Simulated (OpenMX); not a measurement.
# WC (Qusongite) (P-6m2) in OpenMX: further runs, part 2 of 2

OpenMX 3.8.5. Earlier steps stand in the parts before.

## (3) Band structure, PBE, non-collinear spin, zero start, spin-orbit coupling

WC.dat reads:

```
System.CurrrentDirectory             ./
System.Name                          WC
DATA.PATH                            ./DFT_DATA13
level.of.stdout                      1
level.of.fileout                     1
Species.Number                       2
<Definition.of.Atomic.Species
  W   W7.0-s3p2d2f1          W_PBE13
  C   C6.0-s2p2d1            C_PBE13
Definition.of.Atomic.Species>

Atoms.Number                         2
Atoms.SpeciesAndCoordinates.Unit     FRAC
<Atoms.SpeciesAndCoordinates
    1  W     0.0000000000    0.0000000000    0.0000000000   6.000  6.000     0.00    0.00    0.00    0.00  0  off
    2  C     0.6666666667    0.3333333333    0.5000000000   2.000  2.000     0.00    0.00    0.00    0.00  0  off
Atoms.SpeciesAndCoordinates>

Atoms.UnitVectors.Unit               Ang
<Atoms.UnitVectors
     2.9065000000    0.0000000000    0.0000000000
    -1.4532500000    2.5171028361    0.0000000000
     0.0000000000    0.0000000000    2.8366000000
Atoms.UnitVectors>

scf.XcType                           GGA-PBE
scf.SpinPolarization                 nc
scf.SpinOrbit.Coupling               on
scf.ElectronicTemperature            580.226
scf.energycutoff                     400.0
scf.maxIter                          100
scf.EigenvalueSolver                 band
scf.Kgrid                            7 7 5
scf.Mixing.Type                      rmm-diisk
scf.Init.Mixing.Weight               0.05
scf.Min.Mixing.Weight                0.001
scf.Max.Mixing.Weight                0.3
scf.Mixing.History                   25
scf.Mixing.StartPulay                8
scf.criterion                        1.0e-7
MD.Type                              nomd
Band.dispersion                      on
Band.Nkpath                          9
<Band.kpath
   15   0.000000  0.000000  0.000000    0.500000  0.000000  0.000000  G M
    9   0.500000  0.000000  0.000000    0.333333  0.333333  0.000000  M K
   17   0.333333  0.333333  0.000000    0.000000  0.000000  0.000000  K G
   13   0.000000  0.000000  0.000000    0.000000  0.000000  0.500000  G A
   15   0.000000  0.000000  0.500000    0.500000  0.000000  0.500000  A L
    9   0.500000  0.000000  0.500000    0.333333  0.333333  0.500000  L H
   17   0.333333  0.333333  0.500000    0.000000  0.000000  0.500000  H A
   13   0.500000  0.000000  0.500000    0.500000  0.000000  0.000000  L M
   13   0.333333  0.333333  0.000000    0.333333  0.333333  0.500000  K H
Band.kpath>
```

Potentials or basis: OpenMX 2013 PBE set, W7.0-s3p2d2f1, C6.0-s2p2d1, grid cutoff 400 Ry.

Run with:

```sh
$ openmx WC.dat -nt 1 > WC.std
```

WC.out:

```text
Required cutoff energy (Ryd) for 3D-grids = 400.0000
      Used cutoff energy (Ryd) for 3D-grids = 392.5931, 392.5931, 420.7673
  Num. of grids of a-, b-, and c-axes = 30, 30, 35

  Num.Grid1.    30
  Num.Grid2.    30
  Num.Grid3.    35

  Cell_Volume =    140.044446733288 (Bohr^3)
  GridVol     =      0.004445855452 (Bohr^3)
  Cell vectors (bohr) of the grid cell (gtv)
    gtv_a =  0.183082952860,  0.000000000000,  0.000000000000
    gtv_b = -0.091541476430,  0.158554488177,  0.000000000000
    gtv_c =  0.000000000000,  0.000000000000,  0.153154192549
    |gtv_a| =  0.183082952860
    |gtv_b| =  0.183082952860
    |gtv_c| =  0.153154192549

***********************************************************

***********************************************************
                  SCF history at MD= 1
***********************************************************

   SCF=   1  NormRD=  1.000000000000  Uele= -13.436859216112
   SCF=   2  NormRD=  2.002423204043  Uele= -13.448228897307
   SCF=   3  NormRD=  1.967652080697  Uele= -13.450684309587
   SCF=   4  NormRD=  1.082050240155  Uele= -13.525142224754
   SCF=   5  NormRD=  0.706307887669  Uele= -13.608214095287
   SCF=   6  NormRD=  0.472263267331  Uele= -13.660405990096
   SCF=   7  NormRD=  0.318946554422  Uele= -13.691306340960
   SCF=   8  NormRD=  0.125362234473  Uele= -13.709504453328
   SCF=   9  NormRD=  0.008443762936  Uele= -13.738599219887
   SCF=  10  NormRD=  0.000404979423  Uele= -13.735394905050
   SCF=  11  NormRD=  0.000558233604  Uele= -13.735285719252
   SCF=  12  NormRD=  0.000048822571  Uele= -13.735359118166
   SCF=  13  NormRD=  0.000002636578  Uele= -13.735349351631
   SCF=  14  NormRD=  0.000000372373  Uele= -13.735349161335
   SCF=  15  NormRD=  0.000000120729  Uele= -13.735349165283

***********************************************************
        Total energy (Hartree) at MD = 1
***********************************************************

  Uele.        -13.735349165283

  Ukin.         22.126417420462
  UH0.        -981.306136786598
  UH1.           0.025175602414
  Una.         -22.976226658134
  Unl.          -1.089630051692
  Uxc0.         -8.711473369028
  Uxc1.         -8.711473028918
  Ucore.       940.593757516762
  Uhub.          0.000000000000
  Ucs.           0.000000000000
  Uzs.           0.000000000000
  Uzo.           0.000000000000
  Uef.           0.000000000000
  UvdW           0.000000000000
  Utot.        -60.049589354733

  Note:
[... 19 lines left out ...]
  (see also PRB 72, 045121(2005) for the energy contributions)

  Chemical potential (Hartree)      -0.201582171298

***********************************************************
           Eigenvalues (Hartree) of SCF KS-eq.
***********************************************************

[... 193 lines left out ...]
   sum over m+mul  2.186142506  2.186142079   4.372284584   0.000000427
  f5z^2-3r^2  0    0.036661158  0.036661158   0.073322317   0.000000000    89.9013   59.9862
  f5xz^2-xr^2 0    0.047201550  0.047201543   0.094403094   0.000000007    80.1639   -0.4207
  f5yz^2-yr^2 0    0.047206493  0.047206486   0.094412979   0.000000007    99.8092  179.8563
  fzx^2-zy^2  0    0.050679707  0.050679706   0.101359413   0.000000001    48.0447  180.5396
  fxyz        0    0.050703747  0.050703746   0.101407493   0.000000001   130.3710    5.4576
  fx^3-3*xy^2 0    0.036506556  0.036506556   0.073013112   0.000000000    89.9852  240.0077
  f3yx^2-y^3  0    0.041045827  0.041045827   0.082091653   0.000000000    90.0399   60.0342
   sum over m      0.310005038  0.310005023   0.620010061   0.000000015
   sum over m+mul  0.310005038  0.310005023   0.620010061   0.000000015

    2    C          Up spin      Down spin     Sum           Diff           Angles(Deg)
            multiple
  s           0    0.472802136  0.472802136   0.945604272   0.000000001    89.8494   60.0279
   sum over m      0.472802136  0.472802136   0.945604272   0.000000001
  s           1    0.015422379  0.015422379   0.030844758   0.000000000    90.0379  239.9302
   sum over m      0.015422379  0.015422379   0.030844758   0.000000000
   sum over m+mul  0.488224515  0.488224514   0.976449030   0.000000001
  px          0    0.420076169  0.420076100   0.840152269   0.000000068   158.5096  176.0046
  py          0    0.420231029  0.420230960   0.840461990   0.000000069    21.9982   -1.1514
  pz          0    0.422297583  0.422297582   0.844595165   0.000000001    89.9777   60.0056
   sum over m      1.262604781  1.262604643   2.525209424   0.000000138
  px          1    0.007922218  0.007922205   0.015844422   0.000000013   147.0499  178.4719
  py          1    0.007933386  0.007933373   0.015866760   0.000000013    33.1296   -0.8181
  pz          1    0.009375183  0.009375183   0.018750367   0.000000000    89.8584   60.0866
   sum over m      0.025230787  0.025230761   0.050461549   0.000000026
   sum over m+mul  1.287835568  1.287835404   2.575670972   0.000000164
  d3z^2-r^2   0    0.007463336  0.007463336   0.014926673   0.000000000    90.0072   59.9991
  dx^2-y^2    0    0.007039397  0.007039397   0.014078794   0.000000000   126.0223  194.0123
  dxy         0    0.007044240  0.007044239   0.014088479   0.000000000    50.7330    6.0375
  dxz         0    0.007731353  0.007731350   0.015462703   0.000000003   156.3314  177.7861
  dyz         0    0.007713388  0.007713385   0.015426773   0.000000003    22.8890   -6.7041
   sum over m      0.036991714  0.036991707   0.073983421   0.000000007
   sum over m+mul  0.036991714  0.036991707   0.073983421   0.000000007

***********************************************************
                     Orbital moments
***********************************************************

   Total Orbital Moment (muB)   0.000000003   Angles  (Deg) 89.999913010  60.005438762

          Orbital moment (muB)   theta (Deg)  phi (Deg)
    1    W   0.00000            89.99889   60.00362
    2    C   0.00000            90.00477  239.99711

  Decomposed Orbital Moments

    1    W         Orbital Moment(muB)    Angles (Deg)
            multiple
  s           0    0.000000000           90.0000    0.0000
   sum over m      0.000000000           90.0000    0.0000
  s           1    0.000000000           90.0000    0.0000
   sum over m      0.000000000           90.0000    0.0000
  s           2    0.000000000           90.0000    0.0000
   sum over m      0.000000000           90.0000    0.0000
  px          0    0.000000000            8.9756   90.0000
  py          0    0.000000000          174.7898   -0.0001
  pz          0    0.000000000           90.0000   60.0179
   sum over m      0.000000000           89.9296   60.0142
  px          1    0.000000000          160.0058  -90.0000
  py          1    0.000000000           11.8593  180.0000
  pz          1    0.000000000           90.0000  239.9816
   sum over m      0.000000000           89.9209  239.9818
  d3z^2-r^2   0    0.000000001           90.0000  239.9967
  dx^2-y^2    0    0.000000216           89.4508  179.6853
  dxy         0    0.000000218           90.5457    0.3127
  dxz         0    0.000000204           89.9062    0.0671
  dyz         0    0.000000203           90.0942  179.6610
   sum over m      0.000000003           89.9997   60.0032
  d3z^2-r^2   1    0.000000000           90.0000   60.0037
  dx^2-y^2    1    0.000000017           97.0795   -0.1724
  dxy         1    0.000000017           82.9448  180.1718
  dxz         1    0.000000003           95.9090  181.3544
  dyz         1    0.000000003           83.9385   -1.1842
   sum over m      0.000000000           90.0058  240.0096
  f5z^2-3r^2  0    0.000000000           90.0000   60.0032
  f5xz^2-xr^2 0    0.000000013           90.0000    0.4845
  f5yz^2-yr^2 0    0.000000013           90.0000  179.8341
  fzx^2-zy^2  0    0.000000013           90.0000  179.8960
  fxyz        0    0.000000013           90.0000    0.0734
  fx^3-3*xy^2 0    0.000000000           89.9936  239.9815
  f3yx^2-y^3  0    0.000000000           89.9958  240.0162
   sum over m      0.000000000           89.9987   60.0098

    2    C         Orbital Moment(muB)    Angles (Deg)
            multiple
  s           0    0.000000000           90.0000    0.0000
   sum over m      0.000000000           90.0000    0.0000
  s           1    0.000000000           90.0000    0.0000
   sum over m      0.000000000           90.0000    0.0000
  px          0    0.000000000           90.0070  -90.0000
  py          0    0.000000000           90.0159  180.0000
  pz          0    0.000000000           90.0000  239.9970
   sum over m      0.000000000           90.0070  239.9970
  px          1    0.000000000           90.0149  -90.0000
  py          1    0.000000000           89.9253  180.0000
  pz          1    0.000000000           90.0000  239.9372
   sum over m      0.000000000           89.9877  239.9372
  d3z^2-r^2   0    0.000000000           90.0000  239.9901
  dx^2-y^2    0    0.000000006           90.0000   -0.3640
  dxy         0    0.000000006           90.0000  180.3613
  dxz         0    0.000000006           90.0000  180.4321
  dyz         0    0.000000006           90.0000   -0.3643
   sum over m      0.000000000           90.0007  240.0030

***********************************************************
       xyz-coordinates (Ang) and forces (Hartree/Bohr)
***********************************************************

<coordinates.forces
  2
    1     W     0.00000   0.00000   0.00000   0.000083133080  0.000773493796 -0.000000000000
    2     C     1.45325   0.83903   1.41830  -0.000083213315 -0.000773448186  0.000000000000
coordinates.forces>

***********************************************************
       Fractional coordinates of the final structure
***********************************************************

     1      W     0.00000000000000   0.00000000000000   0.00000000000000
     2      C     0.66666666670000   0.33333333330000   0.50000000000000
```

What came out:

```yaml
Largest_force: 0.040 eV/Å
Band_gap_along_the_path: none (metal or under the smearing width)
Net_moment: 0.00 μB per cell
```

Forces in eV/Å, atoms in the order of the input:
```
W    0.004  0.040  0.000
C   -0.004 -0.040  0.000
```

Levels at the corners of the path, in eV from the Fermi level:
| point | band 14 | band 15 | band 16 | band 17 | band 18 | band 19 |
| --- | --- | --- | --- | --- | --- | --- |
| Γ | -3.29 | -0.08 | -0.08 | 2.90 | 2.90 | 3.30 |
| M | -3.68 | -0.63 | -0.63 | 2.20 | 2.20 | 4.27 |
| K | -3.55 | 0.24 | 0.59 | 0.62 | 1.07 | 1.90 |
| Γ | -3.29 | -0.08 | -0.08 | 2.90 | 2.90 | 3.30 |
| A | -2.12 | -0.94 | -0.94 | -0.36 | -0.36 | 3.44 |
| L | -4.31 | 0.18 | 0.18 | 4.28 | 4.28 | 5.11 |
| H | -1.69 | -0.79 | -0.57 | 4.16 | 4.24 | 6.19 |
| A|L | -2.12 | -0.94 | -0.94 | -0.36 | -0.36 | 3.44 |
| M|K | -3.68 | -0.63 | -0.63 | 2.20 | 2.20 | 4.27 |
| H | -1.69 | -0.79 | -0.57 | 4.16 | 4.24 | 6.19 |

Caveat: the k mesh is coarse (spacing up to 0.44 Å⁻¹), so the values aren't converged; total energies with and without spin-orbit coupling shouldn't be compared in this program; the basis of atomic orbitals isn't converged, which shifts pressures, moduli and gaps.
